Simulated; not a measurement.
## GeH4: Electric field gradients

The cell is a refined structure from the COD, ions relaxed with PBE at fixed cell.

```
Ge H
1.0
     4.53932    0.00000    0.00000
     0.00000    7.35565    0.00000
     0.00000    0.00000    8.15934
Ge H
4 16
Direct
  0.34997 0.49127 0.35630
  0.84997 0.00873 0.64370
  0.65003 0.99127 0.14370
  0.15003 0.50873 0.85630
  0.11622 0.63680 0.32188
  0.61622 0.86320 0.67812
  0.88378 0.13680 0.17812
  0.38378 0.36320 0.82188
  0.19788 0.31336 0.40566
  0.69788 0.18664 0.59434
  0.80212 0.81336 0.09434
  0.30212 0.68664 0.90566
  0.53506 0.45956 0.20133
  0.03506 0.04044 0.79867
  0.46494 0.95956 0.29867
  0.96494 0.54044 0.70133
  0.55270 0.55473 0.49559
  0.05270 0.94527 0.50441
  0.44730 0.05473 0.00441
  0.94730 0.44527 0.99559
```

Atom numbers follow the list; atoms alike are taken as one site, whose name carries the number of the first.

Method: Kohn–Sham DFT, PBE, plane waves and PAW, scalar-relativistic, 420 eV cutoff, Γ-centred 6×4×4 k-points, Fermi–Dirac smearing 0.02 eV.

Conventions: |V_zz| ≥ |V_yy| ≥ |V_xx|, η = (V_xx − V_yy)/V_zz, C_Q = eQV_zz/h.

⁷³Ge: I = 9/2, Q = -196.0 mb; 2H: I = 1, Q = 2.858 mb. Quadrupole moments are those of Pyykkö's year-2017 table.

Question: Which values are expected at the nuclei?

Answer: 

| site | atoms (order as listed) | first shell | V_xx, V_yy, V_zz (10²¹ V/m²) | η | C_Q (MHz) |
| --- | --- | --- | --- | --- | --- |
| Ge | 1, 2, 3, 4 | 4 H at 1.53–1.54 Å | -0.061, -0.35, 0.41 | 0.70 | -1.95 |
| H5 | 5, 6, 7, 8, 9, 10, … | 1 Ge at 1.53 Å; also 10 H at 2.50–3.25 Å | -0.63, -0.64, 1.27 | 0.01 | 0.088 |
| H13 | 13, 14, 15, 16 | 1 Ge at 1.54 Å; also 10 H at 2.50–3.25 Å, 1 Ge at 3.33 Å | -0.62, -0.63, 1.25 | 0.00 | 0.087 |
| H17 | 17, 18, 19, 20 | 1 Ge at 1.54 Å; also 9 H at 2.50–3.15 Å | -0.62, -0.64, 1.26 | 0.01 | 0.087 |

At H5, H13 and H17 V_zz points along its bond to Ge (within 1°) in each case.

Cost: a run of the calculation behind this (20 atoms in its input) took 82 s (wall time) on one thread of Intel Xeon 6975P-C (Granite Rapids). Command: `dft run input.yaml --threads 1 --pin off --max-ram 2560MiB --backend cpu --events-out ev --progress --plain --runs-dir out`. The host was shared, so the time is rough. The program was a development build.
